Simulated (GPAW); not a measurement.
Runs of GPAW 26.7.0 on Te2Mo. It takes space group P6_3/mmc (No. 194, hexagonal). The conventional cell has a = 3.518 Å, b = 3.518 Å, c = 13.974 Å, α = 90.00°, β = 90.00°, γ = 120.00°. Around Te (site symmetry 3m) lie 3 Mo at 2.72 Å. Mo (site symmetry -6m2) has 6 Te at 2.72 Å as nearest neighbours. 

```csv
task,level,potentials or basis,spin,U,cell,band path,band points,spin axis theta (degrees),spin axis phi (degrees),soc after scf,gap on the mesh (eV),pressure (GPa),relaxed volume (Å³/atom),largest force (eV/Å)
band structure,PBEint,"PAW data sets generated in the run's folder for this functional, pw","SOC, no magnetisation",-,as given,"GMKGALHA,LM,KH",60,0,0,second variation,0.67,-0.9,-,(c)
band structure,LDA+U,"the program's PAW data sets (release 1.2.1) made for this functional, pw",off,Mo d U = 4 eV,as given,"GMKGALHA,LM,KH",60,-,-,-,(a),-3.8,-,0.38
relaxation of cell and atoms,BLYP+D4,"PAW data sets generated in the run's folder for this functional, pw",off,-,relaxed,-,-,-,-,-,0.58,0.2,24.94,0.04
relaxation of cell and atoms,PBEsol,"PAW data sets generated in the run's folder for this functional, pw",off,-,relaxed,-,-,-,-,-,0.67,0.0,(b),-
```

Alike in all rows: k mesh 5 × 5 × 2; cutoff (eV) 600; smearing fermi-dirac 0.05 eV; the mesh is coarse, so values aren't converged.

Question: Fill in the values left out.

Answer: (a) 0.66; (b) 24.41; (c) 0.11.

Caveats: spin-orbit coupling is left out, which moves the levels of the heavy elements (some runs); the real-space grid changes only in steps as the cell moves (some runs); an odd mesh through Γ misses points on the zone boundary, where band edges often lie (some runs); spin-orbit coupling was added after a scalar SCF, so levels and gaps hold it while energy, forces, pressure and moments don't (some runs); this program's spin-orbit splittings come out too wide for heavy elements (some runs); the U is typed as a test and isn't derived for this compound (some runs); this functional lacks dispersion, which binds the layers, so the pressure and a relaxed spacing across them are unreliable (some runs).

A k mesh can miss the band edges, and rows without SOC leave out spin-orbit coupling on Mo, Te.

Runs at the PBE level aren't shown here.

Wall-clock times with 6 atoms in the input: LDA+U band structure, 2.8 min; PBEint band structure, 3 min; PBEsol cell relaxation, 5.8 min; BLYP+D4 cell relaxation, 9.2 min. They ran on one thread of Intel Xeon Platinum 8488C (Sapphire Rapids). Each time covers all that its run computed. The hosts were shared, so the times are rough.
